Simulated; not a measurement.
# Calculated field gradients at the nuclei for Rb3H5Pt

The cell is a computed structure from the Materials Project (it need not be an observed phase), taken as it stands.

Space group P4/mbm (No. 127); a = 7.7341, c = 5.9553 Å.

```csv
site,Wyckoff,site symmetry,x,y,z
Rb1,2a,4/m..,0.5000,0.5000,0.0000
Rb3,4h,m.2m,0.1838,0.6838,0.5000
H7,2b,4/m..,0.5000,0.5000,0.5000
H9,8k,..m,0.6080,0.1080,0.8068
Pt,2d,m.mm,0.5000,0.0000,0.0000
```

One atom of each set is listed.

Method: Kohn–Sham DFT, r2SCAN, plane waves and PAW, scalar-relativistic, 500 eV cutoff, Γ-centred 4×4×5 k-points, Fermi–Dirac smearing 0.05 eV.

Conventions: |V_zz| ≥ |V_yy| ≥ |V_xx|, η = (V_xx − V_yy)/V_zz, C_Q = eQV_zz/h.

Rb-85: I = 5/2, Q = 276.0 mb; H-2: I = 1, Q = 2.858 mb. Q values from Pyykkö, Mol. Phys. 116, 1328 (2018).

```json
{"site": "Rb1", "atoms": "2", "first shell": "10 H at 2.98–3.35 Å", "V_zz (10²¹ V/m²)": "-2.04", "η": "0.00", "C_Q (MHz)": "-13.6"}
{"site": "Rb3", "atoms": "4", "first shell": "8 H at 2.83–2.96 Å", "V_zz (10²¹ V/m²)": "-2.64", "η": "0.33", "C_Q (MHz)": "-17.6"}
{"site": "H7", "atoms": "2", "first shell": "6 Rb at 2.83–2.98 Å", "V_zz (10²¹ V/m²)": "-0.038", "η": "0.00", "C_Q (MHz)": "-0.003"}
{"site": "H9", "atoms": "8", "first shell": "1 Pt at 1.65 Å; also 5 Rb at 2.92–3.35 Å", "V_zz (10²¹ V/m²)": "1.29", "η": "0.04", "C_Q (MHz)": "0.089"}
{"site": "Pt", "atoms": "2", "first shell": "4 H at 1.65 Å", "V_zz (10²¹ V/m²)": "71.1", "η": "0.06", "C_Q (MHz)": "–"}
```

An axis of threefold or higher order runs through Rb1 and H7, so V_zz lies along it and η is zero. At H9 V_zz points along its bond to Pt (within 1°).

Pt has no stable isotope with a ground-state quadrupole moment in the table, so no C_Q is given.

Spin–orbit coupling is left out, which by the program's warning shifts gradients at and beside heavy atoms such as Pt by some per cent, and by up to a factor of two. With these PAW files V_zz is typically within 2 to 3 % of all-electron values, but misses above 10 % occur on Pt.

Hardware: 1 thread of Intel Xeon Platinum 8375C CPU @ 2.90GHz (Ice Lake) (x86_64; 48 cores open to the job, memory cap 2.5 GiB, no GPU), a shared host with a load of 0.5 a core. Wall time 61 s, CPU time 61 s, peak memory 1.5 GiB.
